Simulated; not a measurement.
# Calculated 81Br nuclear quadrupole resonance for CaBr2

Cell: a Materials Project structure (computed, not necessarily an observed phase), taken as it stands.

```
Ca Br
1.0
     6.65497    0.00000    0.00000
     0.00000    6.90553    0.00000
     0.00000    0.00000    4.36577
Ca Br
2 4
Direct
  0.00000 0.00000 0.00000
  0.50000 0.50000 0.50000
  0.27545 0.32747 0.00000
  0.72455 0.67253 0.00000
  0.77545 0.17253 0.50000
  0.22455 0.82747 0.50000
```

Atom numbers follow the list; atoms alike are taken as one site, whose name carries the number of the first.

Level of theory: DFT, PBE, plane waves and PAW (field gradients read without the response of the frozen cores, which leaves them typically 4 to 6 % off), scalar-relativistic, 420 eV cutoff, Γ-centred 4×4×6 k-points, Fermi–Dirac smearing 0.02 eV.

81Br: I = 3/2, Q = 257.9 mb (year-2017 value). Static lattice, zero field.

Question: Predict the zero-field 81Br lines of each site.

Answer: For I = 3/2 there is one line, ν = (|C_Q|/2)(1 + η²/3)^½.

```
site       atoms  V_zz (10²¹ V/m²)  C_Q (MHz)     η  line frequencies (MHz)
  Br  3, 4, 5, 6            -11.51      -71.8  0.50                    37.4
```

Question: And for ⁷⁹Br (I = 3/2, Q = 308.7 mb) on Br?

Answer: C_Q scales with Q to -85.9 MHz, with lines at 44.7 MHz.

At Br V_zz stands upright on the plane through its three neighbours (within 1°).

Hardware: 1 thread of AMD EPYC 9R14 (Zen 4) (x86_64; 16 cores open to the job, memory cap 3.0 GiB, no GPU), a shared host with a load of 0.3 a core. Wall time 6.9 s, CPU time 6.8 s, peak memory 0.52 GiB.
